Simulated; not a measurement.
## LiTiTe₂: what changed settings do

All trials start from this input:

```yaml
crystal:
  lattice:
    - [4.0021455302, 0.0, 0.0]
    - [-2.0010727651, 3.4659596988, 0.0]
    - [0.0, 0.0, 6.87854798]
  atoms:
    - { symbol: Li, position: [0.0, 0.0, 0.5] }
    - { symbol: Ti, position: [0.0, 0.0, 0.0], spin: 1.0 }
    - { symbol: Te, position: [0.33333333, 0.66666667, 0.23863635] }
    - { symbol: Te, position: [0.66666667, 0.33333333, 0.76136365] }
basis:
  ecutwfc: 420
kpoints:
  mp_grid: { grid: [6, 6, 2] }
hamiltonian:
  xc: pbe
scf:
  occupations: { method: gaussian, width: 0.1 }
  lower_state_search: "off"
output:
  forces: true
  stress: true
  eigenvalues: true
  populations: true
magnetization:
  spin_polarized: true
```

Command:

```bash
dft run input.yaml --threads 1 --pin off --max-ram 1331MiB --backend cpu --events-out ev --progress --plain --runs-dir out
```

The run converges in 20 SCF iterations on 14 irreducible k-points: pressure -0.21 GPa, largest force 0.034 eV/Å, no gap, cell moment 0.91 μB.

The inputs are trials, many of them unsound on purpose. Their numbers show the effect of the settings and aren't properties of the material. Each trial's input is given as a difference from the reference's; energies are extrapolated to zero smearing where there is one, and pressure is positive in compression.

Trial 1:

```diff
 crystal:
   lattice:
-    - [4.0021455302, 0.0, 0.0]
-    - [-2.0010727651, 3.4659596988, 0.0]
-    - [0.0, 0.0, 6.87854798]
+    - [-2.0010727651, 3.4659596988, 0.0]
+    - [4.0021455302, 0.0, 0.0]
+    - [0.0, 0.0, 6.87854798]
   atoms:
-    - { symbol: Ti, position: [0.0, 0.0, 0.0], spin: 1.0 }
-    - { symbol: Te, position: [0.33333333, 0.66666667, 0.23863635] }
-    - { symbol: Te, position: [0.66666667, 0.33333333, 0.76136365] }
+    - { symbol: Ti, position: [0.0, 0.0, 0.0] }
+    - { symbol: Te, position: [0.6666666667, 0.3333333333, 0.23863635] }
+    - { symbol: Te, position: [0.3333333333, 0.6666666667, 0.76136365] }
 basis:
-  ecutwfc: 420
+  ecutwfc: 40
 kpoints:
-  mp_grid: { grid: [6, 6, 2] }
+  mp_grid: { grid: [3, 3, 2] }
 hamiltonian:
+  hubbard: { sites: [{ species: Ti, l: d, u_eff: 7.6 }] }
 scf:
-  occupations: { method: gaussian, width: 0.1 }
-  lower_state_search: "off"
+  occupations: { method: gaussian, width: "0.02 Ry" }
+  max_iter: 78
 output:
-  populations: true
```

It warns that the cutoff lies under the recommended one, 420 eV for these potentials; that no starting moments were given. The SCF settles after 12 iterations, but the program refuses the result:

```text
Error: refused after 12 iterations: one_centre_occupation = 2.13e0 (threshold 2.00e0); read on the Te atom at site 3 (counted from 0), in its partial waves of l = 0. The loop had accepted its state. The figure is how many electrons the atom's PAW partial-wave expansion lays in one spin orbital inside its sphere …
```

Next try, with these keys changed back:

```diff
 crystal:
   lattice:
-    - [-2.0010727651, 3.4659596988, 0.0]
-    - [4.0021455302, 0.0, 0.0]
-    - [0.0, 0.0, 6.87854798]
+    - [4.0021455302, 0.0, 0.0]
+    - [-2.0010727651, 3.4659596988, 0.0]
+    - [0.0, 0.0, 6.87854798]
   atoms:
-    - { symbol: Te, position: [0.6666666667, 0.3333333333, 0.23863635] }
-    - { symbol: Te, position: [0.3333333333, 0.6666666667, 0.76136365] }
+    - { symbol: Te, position: [0.3333333333, 0.6666666667, 0.23863635] }
+    - { symbol: Te, position: [0.6666666667, 0.3333333333, 0.76136365] }
```

The message stays the same; the change is kept.

Trial 2:

```diff
 crystal:
   atoms:
-    - { symbol: Ti, position: [0.0, 0.0, 0.0], spin: 1.0 }
+    - { symbol: Ti, position: [0.0, 0.0, 0.0], spin: 0.87 }
 kpoints:
-  mp_grid: { grid: [6, 6, 2] }
+  mp_grid: { grid: [7, 1, 1] }
 hamiltonian:
-  xc: pbe
+  xc: pbesol
```

The run converges in 16 SCF iterations on 4 irreducible k-points: pressure 4.76 GPa, largest force 0.918 eV/Å, cell moment 1.03 μB. It warns that the mesh lowers the symmetry.

Trial 3:

```diff
 crystal:
   atoms:
-    - { symbol: Ti, position: [0.0, 0.0, 0.0], spin: 1.0 }
+    - { symbol: Ti, position: [0.0, 0.0, 0.0], spin: 0.87 }
 kpoints:
-  mp_grid: { grid: [6, 6, 2] }
+  mp_grid: { grid: [5, 2, 1] }
 scf:
-  occupations: { method: gaussian, width: 0.1 }
+  occupations: { method: gaussian, width: "0.02 Ry" }
+  n_extra_bands: 12
```

The run converges in 13 SCF iterations on 6 irreducible k-points: energy 58.1 meV per atom above the reference, pressure 0.34 GPa, largest force 0.069 eV/Å, no gap, cell moment 1.00 μB. It warns that the mesh lowers the symmetry.

Trial 4:

```diff
 crystal:
   atoms:
-    - { symbol: Ti, position: [0.0, 0.0, 0.0], spin: 1.0 }
+    - { symbol: Ti, position: [0.0, 0.0, 0.0], spin: 0.87 }
 kpoints:
-  mp_grid: { grid: [6, 6, 2] }
+  mp_grid: { grid: [3, 3, 1], shift: [0.01, 0.63, 0.77] }
 scf:
-  occupations: { method: gaussian, width: 0.1 }
+  occupations: { method: gaussian, width: 0.0014 }
```

The run converges in 20 SCF iterations on 9 irreducible k-points: energy 14.6 meV per atom below the reference, pressure -0.32 GPa, largest force 0.041 eV/Å, gap on the sampled k-points 0.21 eV (the reference is a metal, so it comes from the sampling or the changed settings), cell moment 1.00 μB. It warns that the mesh lowers the symmetry.

Trial 5:

```diff
 crystal:
   atoms:
-    - { symbol: Ti, position: [0.0, 0.0, 0.0], spin: 1.0 }
+    - { symbol: Ti, position: [0.0, 0.0, 0.0], spin: 0.87 }
 kpoints:
-  mp_grid: { grid: [6, 6, 2] }
+  mp_grid: { grid: [2, 4, 1] }
 hamiltonian:
-  xc: pbe
+  xc: pbesol
 scf:
-  lower_state_search: "off"
+  lower_state_search: standard
+  max_iter: 60
```

The run converges in 10 SCF iterations on 5 irreducible k-points: pressure -2.00 GPa, largest force 0.134 eV/Å, no gap, cell moment 1.02 μB. It warns that the mesh lowers the symmetry.

Trial 6:

```diff
 crystal:
   atoms:
-    - { symbol: Ti, position: [0.0, 0.0, 0.0], spin: 1.0 }
+    - { symbol: Ti, position: [0.0, 0.0, 0.0], spin: 0.87 }
 kpoints:
-  mp_grid: { grid: [6, 6, 2] }
+  mp_grid: { kspacing: 0.57 }
 scf:
+  mixing: { beta: 0.53, ndim: 20 }
+  initial_density: { chi_scale: 0, normalization: atom }
+  max_iter: 76
```

The run converges in 18 SCF iterations on 8 irreducible k-points: energy 11.8 meV per atom above the reference, pressure -0.17 GPa, largest force 0.029 eV/Å, no gap, cell moment 0.76 μB.

Trial 7:

```diff
 crystal:
   atoms:
-    - { symbol: Ti, position: [0.0, 0.0, 0.0], spin: 1.0 }
+    - { symbol: Ti, position: [0.0, 0.0, 0.0], spin: 0.87 }
 basis:
-  ecutwfc: 420
+  ecutwfc: 330
 kpoints:
-  mp_grid: { grid: [6, 6, 2] }
+  mp_grid: { grid: [3, 3, 1], shift: [0.25, 0.25, 0.25] }
```

The run converges in 15 SCF iterations on 9 irreducible k-points: energy 6.49 meV per atom below the reference, pressure -0.40 GPa, largest force 0.055 eV/Å, cell moment 1.00 μB. It warns that the cutoff lies under the recommended one, 420 eV for these potentials; that the mesh lowers the symmetry.

Trial 8:

```diff
 crystal:
   atoms:
-    - { symbol: Ti, position: [0.0, 0.0, 0.0], spin: 1.0 }
+    - { symbol: Ti, position: [0.0, 0.0, 0.0], spin: 0.87 }
 kpoints:
-  mp_grid: { grid: [6, 6, 2] }
+  mp_grid: { grid: [3, 3, 1], shift: [0.5, 0.5, 0.5] }
 scf:
-  occupations: { method: gaussian, width: 0.1 }
+  occupations: { method: tetrahedron_uncorrected }
+  n_extra_bands: 20
```

The run converges in 19 SCF iterations on 4 irreducible k-points: energy 5.18 meV per atom above the reference, pressure 0.11 GPa, largest force 0.018 eV/Å, gap on the sampled k-points 0.12 eV (the reference is a metal, so it comes from the sampling or the changed settings), cell moment 1.00 μB. It warns that the printed bands weren't solved further after the SCF; that the state wasn't tested for a lower one; that the mesh lowers the symmetry.

Trial 9:

```diff
 crystal:
   atoms:
-    - { symbol: Ti, position: [0.0, 0.0, 0.0], spin: 1.0 }
+    - { symbol: Ti, position: [0.0, 0.0, 0.0], spin: 0.87 }
 basis:
-  ecutwfc: 420
+  ecutwfc: "22 Ry"
 scf:
-  occupations: { method: gaussian, width: 0.1 }
+  occupations: { method: tetrahedron }
```

The run converges in 13 SCF iterations on 14 irreducible k-points: energy 65.6 meV per atom above the reference, pressure -0.13 GPa, largest force 0.015 eV/Å, no gap, cell moment 1.00 μB. It warns that the printed bands weren't solved further after the SCF; that the cutoff lies under the recommended one, 420 eV for these potentials; that the state wasn't tested for a lower one; that forces and stress under tetrahedra may miss the energy's slope.

Timing: 11 timed runs behind this (inputs of 4 atoms; 2 unconverged or failed) lasted 4.2 to 20 s of wall time each (median 8.3 s), on one thread (processor not recorded). For example: PBEsol single point (2 runs), 7.3 to 7.7 s each; PBE single point (7 runs), 8 to 20 s each. Each time covers all that its run computed. The program was a development build.
